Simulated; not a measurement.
# Ta2InSe4: reference runs

Aim: a first look at Ta2InSe4 with PBE, on the cell as given.

All numbers are computed with an electronic-structure code; they aren't measurements. Logs are shortened: lines on timing, memory, paths and dates and some standing lists are left out, and cuts for length are marked.

**1. The cell of the first run**

The cell holds a slab with vacuum, 7 atoms: a = 3.441 Å, b = 3.441 Å, c = 27.658 Å, α = 90.00°, β = 90.00°, γ = 120.00°.

**2. Single point, PBE (the (0 0 1) slab of TaInSe2, cut from the database cell, not relaxed)**

The input, input.yaml:

```yaml
crystal:
  lattice:
    - [3.4409792069, 0.0, 0.0]
    - [-1.7204896035, 2.979975407, 0.0]
    - [0.0, 0.0, 27.6584868068]
  atoms:
    - { symbol: Se, position: [0.33333333, 0.66666666, 0.2711645092] }
    - { symbol: Ta, position: [0.66666667, 0.33333334, 0.3310121583] }
    - { symbol: Se, position: [0.33333333, 0.66666666, 0.3908598074] }
    - { symbol: In, position: [0.33333333, 0.66666666, 0.5] }
    - { symbol: Se, position: [0.33333333, 0.66666666, 0.6091401926] }
    - { symbol: Ta, position: [0.66666667, 0.33333334, 0.6689878417] }
    - { symbol: Se, position: [0.33333333, 0.66666666, 0.7288354908] }
hamiltonian:
  xc: pbe
  pseudopotentials: { kind: paw }
kpoints:
  mp_grid: { grid: [9, 9, 1] }
scf:
  occupations: { method: fermi_dirac, width: 0.05 }
output:
  forces: true
  eigenvalues: true
efield:
  axis: 3
  dipole_correction: true
  ramp_width: 0.04
```

Potentials or basis: built-in PAW.

Run with:

```sh
dft run input.yaml --threads 4 --pin off --max-ram 11264MiB --backend cpu --events-out ev --progress --plain --runs-dir out
```

What it wrote:

```text
Warning: RAYON_NUM_THREADS=4 ignored (pool sized by the plan → 4); use --threads N
Engine: dft, aarch64-unknown-linux-gnu
Pseudopotentials: kind: paw
Pseudopotential: Se, paw, valence charge 16, recommended cutoff 420 eV (normal), Se.paw
Pseudopotential: Ta, paw, valence charge 13, recommended cutoff 420 eV (normal), Ta.paw
Pseudopotential: In, paw, valence charge 13, recommended cutoff 420 eV (normal), In.paw
Functional definition: PBE
  parameter kappa = 0.804
  parameter beta = 0.06672455060314922
  exchange = pbe_x(kappa = kappa, mu = beta*pi^2/3)
  correlation = pbe_c(beta = beta)
Crystal: 7 atoms, lattice volume = 283.611 Å³
Basis set: ecut = 420 eV, 5529 PW (Γ), exchange–correlation on 48×48×384 points (8 copies of the dense FFT grid, shifted against one another)
Bands: 62, of which v1, the nominal top of the filled ones, is band 52 counted from 1 (51 counted from 0)
Symmetry: 6 space group operations
k-points: 12 of 81 (time reversal used)
Non-local potential: Se, projectors of the file, l = 0: 2, l = 1: 2, l = 2: 3, l = 3: 1
Non-local potential: Ta, projectors of the file, l = 0: 3, l = 1: 2, l = 2: 2, l = 3: 1
Non-local potential: In, projectors of the file, l = 0: 2, l = 1: 2, l = 2: 2, l = 3: 2
PAW form: soft (Blöchl's): semilocal exchange-correlation on the pseudo side does not see the compensation charge
PAW one-centre angular grid: Se, 590 points (default); XC on 64 Gauss nodes
PAW one-centre angular grid: Ta, 590 points (default); XC on 64 Gauss nodes
PAW one-centre angular grid: In, 590 points (default); XC on 64 Gauss nodes
Initial density: superposition of atomic densities (neutral atoms: chi_scale 0, normalization atom), corrected by the library's trained network
Initial wavefunctions: pseudopotential atomic-orbital guess
Functional: x = pbe(κ = 0.804, μ = 0.2195149727645171), c = pbe(β = 0.06672455060314922)
SCF iter   1: F=—  HF=-47343.683200 eV  |F-HF|=—  |Δ(HF+E_count)|=         —  Δρ=2.83e-3  dr2=7.44e-2  ethr=1.77e-3  p=0.000 e·Å  D=4.21e-14 V/Å  ΔV_dip=-0.00 eV  dr2_dipole=3.67e-5  V_vac-E_F(+/−)=4.89/4.89 eV  ⟨swp⟩=7.9  Hψ=2843  notcnv=0  defer=2
efield: sawtooth ramp at fractional position 0.9800 (placed from the atoms, in the widest stretch of the axis that holds none; the zero of the levels goes with the place), width 0.0400; the density the first Hamiltonian is built on has a dipole p = 0.000 e·Å; the dipole correction subtracts the counter field D = 4.21e-14 V/Å, which shifts the + side's vacuum level by -0.00 eV against the − side's; the planar-averaged density in the ramp window peaks in size at 3.8e-5 e/Å³
preconditioner: auto → LDOS  [metal: Δε(μ)=0.078 eV  Ē_g=10.272 eV  σ=0.050 eV  W_gap=0.34  n_scr=74 (ndim 8)  ℏωp=15.1 eV  f_vac=0.432  D(μ)=3.93/eV (n_scr^D=12)  β→1.0]
SCF iter   2: F=—  HF=-47343.689796 eV  |F-HF|=—  |Δ(HF+E_count)|=   6.60e-3  Δρ=1.14e-3  dr2=1.56e-2  ethr=7.23e-5  p=0.000 e·Å  D=8.69e-5 V/Å  ΔV_dip=-0.00 eV  dr2_dipole=4.75e-5  V_vac-E_F(+/−)=5.32/5.32 eV  ⟨swp⟩=2.3  Hψ=1254  notcnv=0  defer=25
SCF iter   3: F=—  HF=-47343.688293 eV  |F-HF|=—  |Δ(HF+E_count)|=   1.50e-3  Δρ=4.06e-4  dr2=2.08e-3  ethr=1.51e-5  p=-0.000 e·Å  D=-6.10e-6 V/Å  ΔV_dip=0.00 eV  dr2_dipole=1.82e-6  V_vac-E_F(+/−)=5.27/5.27 eV  ⟨swp⟩=2.0  Hψ=1020  notcnv=0  defer=25
SCF iter   4: F=—  HF=-47343.688160 eV  |F-HF|=—  |Δ(HF+E_count)|=   1.33e-4  Δρ=1.11e-4  dr2=8.38e-5  ethr=2.02e-6  p=-0.000 e·Å  D=-1.88e-6 V/Å  ΔV_dip=0.00 eV  dr2_dipole=1.67e-7  V_vac-E_F(+/−)=5.28/5.28 eV  ⟨swp⟩=2.0  Hψ=925  notcnv=0  defer=25
SCF iter   5: F=—  HF=-47343.688092 eV  |F-HF|=—  |Δ(HF+E_count)|=   6.79e-5  Δρ=3.85e-5  dr2=1.36e-5  ethr=8.14e-8  p=-0.000 e·Å  D=-2.05e-6 V/Å  ΔV_dip=0.00 eV  dr2_dipole=2.94e-8  V_vac-E_F(+/−)=5.29/5.29 eV  ⟨swp⟩=2.0  Hψ=1034  notcnv=0  defer=25
SCF iter   6: F=—  HF=-47343.688092 eV  |F-HF|=—  |Δ(HF+E_count)|=   1.96e-7  Δρ=9.95e-6  dr2=8.88e-7  ethr=1.32e-8  p=0.000 e·Å  D=1.39e-7 V/Å  ΔV_dip=-0.00 eV  dr2_dipole=1.85e-9  V_vac-E_F(+/−)=5.29/5.29 eV  ⟨swp⟩=2.0  Hψ=919  notcnv=0  defer=25
SCF iter   7: F=-47343.688092 eV  HF=-47343.688092 eV  |F-HF|=1.18e-8  |Δ(HF+E_count)|=   1.47e-7  Δρ=2.57e-6  dr2=2.61e-8  ethr=9.71e-11  p=0.000 e·Å  D=7.76e-8 V/Å  ΔV_dip=-0.00 eV  dr2_dipole=2.83e-11  V_vac-E_F(+/−)=5.29/5.29 eV  ⟨swp⟩=12.2  Hψ=3618  notcnv=0
SCF 1 converged in 7 iterations: F = -47343.688092 eV  dr2 = 2.61e-8
SCF converged after 7 iterations
Free energy (F): -47343.688092 eV
Harris-Foulkes:  -47343.688092 eV  (|F-HF|=1.18e-8)
Internal energy: -47343.653565 eV  (E = F + TS)
E sigma→0 (E₀):  -47343.670829 eV
Entropy (-TS):   -0.034527 eV (-4.932 meV/atom)
Fermi energy:    3.869227 eV
Dipole field:    D = -0.000006 V/Å  (p = -0.000009 e·Å, saw-weighted, corrected)
Work function:   Φ+ = 5.2890 eV   Φ− = 5.2889 eV
Levels:          The Fermi level and band energies are counted from a zero that moves with the ramp; work functions are not
--- Per-component energies (eV) ---
  E_band       = -2514.124977
  E_kinetic    = 1450.709609
  E_local      = -92813.518391  (includes V_loc(G=0)·N_el)
  E_nonlocal   = -1988.500108
  E_hartree    = 45694.251366
  E_xc         = -1071.930819
  E_vxc        = -903.625439  (∫ρ·V_xc dr)
  E_paw        = -28589.756993  (= ΣΔE_a)
  E_vpaw       = 352.291875  (= ΣTr[D̂ρ^β])
  E_aug_tail   = -0.001966  (compensation charges beyond the density's cutoff)
  E_efield     = 0.000000  (sawtooth field / dipole correction)
  E_vefield    = 0.000000  (∫n·V_field dr)
  E_ewald      = 29975.093737
  E_smearing   = -0.034527  (= −TS)
  E_closure    = 0.000000  (closes the sum)
  Σ components = -47343.688092   (vs F -47343.688092, Δ=0.00e0)
--- Forces (eV/Å), atoms counted from 1 ---
  atom   1  Se    -0.00000000    -0.00000000    -0.26672069
  atom   2  Ta     0.00000000     0.00000000    -0.11839710
  atom   3  Se    -0.00000000    -0.00000000     0.29193523
  atom   4  In    -0.00000000    -0.00000000    -0.00000012
  atom   5  Se    -0.00000000    -0.00000000    -0.29193343
  atom   6  Ta    -0.00000000    -0.00000000     0.11839647
  atom   7  Se    -0.00000000    -0.00000000     0.26672069
  max |Σ_I F_I| component: 1.05e-6 eV/Å
--- Band table (eV; the first three rows and the last of 12) ---
  k-point 0: bands = ["-64.1305", "-64.1305", "-43.6512", "-43.6512", "-43.6512", "-43.6512", "-43.6487", "-43.6487", "-43.6384", "-43.6384", "-43.6384", "-43.6384", "-43.3089", "-43.3089", "-43.3089", "-43.3089", "-43.2897", "-43.2897", "-43.2897", "-43.2897", "-43.2806", "-43.2806", "-30.6704", "-30.6704", "-30.5645", "-30.5645", "-30.5645", "-30.5645", "-10.7244", "-10.4990", "-10.4990", "-10.4958", "-10.3795", "-10.3795", "-10.3681", "-9.2213", "-9.2109", "-3.3986", "-2.0882", "-1.3200", "1.3121", "1.7690", "1.7690", "1.7709", "1.7709", "2.4114", "2.8419", "2.8419", "2.8445", "2.8445", "4.0930", "4.6165", "6.6486", "6.9277", "6.9277", "6.9511", "6.9511", "7.1793", "7.1793", "7.1829", "7.1829", "8.1206"]
  k-point 1: bands = ["-64.1295", "-64.1295", "-43.6513", "-43.6513", "-43.6512", "-43.6512", "-43.6485", "-43.6485", "-43.6384", "-43.6384", "-43.6382", "-43.6382", "-43.3089", "-43.3089", "-43.3086", "-43.3086", "-43.2898", "-43.2898", "-43.2897", "-43.2897", "-43.2804", "-43.2804", "-30.6650", "-30.6650", "-30.5903", "-30.5903", "-30.5704", "-30.5704", "-10.6718", "-10.5045", "-10.4734", "-10.3997", "-10.3828", "-10.3386", "-10.2507", "-9.1505", "-9.1400", "-3.2001", "-1.8916", "-1.1175", "1.1675", "1.2040", "1.2468", "1.8936", "1.8962", "1.9279", "2.5700", "2.5724", "2.5742", "2.9032", "4.0982", "4.4419", "5.9846", "6.7436", "6.8433", "6.8433", "6.9281", "6.9535", "7.3544", "7.3610", "7.5914", "8.7752"]
  k-point 2: bands = ["-64.1270", "-64.1270", "-43.6515", "-43.6515", "-43.6512", "-43.6512", "-43.6482", "-43.6482", "-43.6384", "-43.6384", "-43.6375", "-43.6375", "-43.3088", "-43.3088", "-43.3079", "-43.3079", "-43.2900", "-43.2900", "-43.2898", "-43.2898", "-43.2801", "-43.2801", "-30.6550", "-30.6550", "-30.6511", "-30.6511", "-30.5852", "-30.5852", "-10.6012", "-10.5054", "-10.4335", "-10.4080", "-10.3911", "-9.9311", "-9.8785", "-8.9574", "-8.9470", "-2.6231", "-1.3892", "-0.6069", "0.0672", "0.0931", "0.7654", "1.0415", "1.9397", "1.9454", "2.0879", "2.2837", "2.2847", "2.6623", "3.7946", "3.8671", "5.6016", "6.5964", "6.7256", "6.7480", "6.8720", "6.9945", "7.9516", "7.9817", "8.1518", "8.2448"]
  k-point 11: bands = ["-64.1209", "-64.1209", "-43.6517", "-43.6517", "-43.6515", "-43.6515", "-43.6473", "-43.6473", "-43.6372", "-43.6372", "-43.6372", "-43.6372", "-43.3076", "-43.3076", "-43.3073", "-43.3073", "-43.2905", "-43.2905", "-43.2901", "-43.2901", "-43.2792", "-43.2792", "-30.7296", "-30.7296", "-30.6995", "-30.6995", "-30.6178", "-30.6178", "-10.4651", "-10.4651", "-10.4586", "-10.4065", "-10.4065", "-8.7750", "-8.7324", "-8.3252", "-8.3228", "-1.0051", "-0.9895", "-0.9698", "-0.9530", "-0.3614", "-0.1088", "-0.0961", "-0.0233", "0.8655", "0.9042", "1.3476", "1.7127", "3.1743", "3.9264", "4.2289", "4.4728", "4.6856", "5.9900", "5.9955", "7.2881", "7.3779", "7.7074", "8.1895", "8.8035", "9.2945"]
```

It took 5 s on 4 threads of Arm Neoverse V1, shared host; peak memory 0.77 GiB.

What came out:

- Free energy: -47343.6881 eV
- Largest force: 0.292 eV/Å
- Band gap on the k mesh: none (metal or under the smearing width)
- Work function of the upper face: 5.29 eV
- Work function of the lower face: 5.29 eV
- Dipole across the slab: 0.000 e·Å

Forces in eV/Å, atoms in the order of the input:
```
Se   0.000  0.000 -0.267
Ta   0.000  0.000 -0.118
Se   0.000  0.000  0.292
In   0.000  0.000  0.000
Se   0.000  0.000 -0.292
Ta   0.000  0.000  0.118
Se   0.000  0.000  0.267
```

Levels at points of the mesh, in eV from the Fermi level:
```csv
k point,band 50,band 51,band 52,band 53,band 54,band 55
"(0.00, 0.00, 0.00)",-1.02,0.22,0.75,2.78,3.06,3.06
```

Spin-orbit coupling is left out, which matters for the levels of Ta.
